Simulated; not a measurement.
## CdO2: the effect of functional

Crystal: CdO2.

```
Cd O
1.0
     3.52197    0.00000    0.00000
    -1.76099    3.05012    0.00000
     0.00000    0.00000    4.20266
Cd O
1 2
Direct
  0.00000 0.00000 0.00000
  0.33333 0.66667 0.24422
  0.66667 0.33333 0.75578
```

The cell comes from a database or a generator and needn't be the stable form of this composition.

The cell isn't the ideal one: volume scaled by 1.04.

Alike in all runs:

```yaml
Program: an electronic-structure code
Task: single point
Potentials_or_basis: built-in PAW
k_mesh: 9 × 9 × 7
Occupations: fermi-dirac, width 0.05 eV
Spin: no spin polarisation
```

```tsv
functional	cutoff	pressure (GPa)	largest force (eV/Å)
LDA	420 eV (not typed: the program's choice for these potentials)	-16.7	0.67
PBE	420 eV (not typed: the program's choice for these potentials)	-7.9	0.27
PBEsol	420 eV (not typed: the program's choice for these potentials)	?	?
r2SCAN	500 eV (not typed: the program's choice for these potentials)	-12.0	0.43
```

**Question.** What does the run with functional PBEsol give?

**Answer.** Pressure -12.7 GPa; largest force 0.49 eV/Å.

Caveats: the PAW data sets come from PBE, with cores solved anew for the run's functional, which leaves a small shift of forces and pressure (some runs).

Wall times with 3 atoms in the input: PBE single point, 1.9 s; LDA single point, 2.8 s; PBEsol single point, 2.9 s; r2SCAN single point, 4.8 s. They ran on one thread of Intel Xeon at 2.3 GHz. Each time covers all that its run computed. The hosts were shared, and the program was a development build.
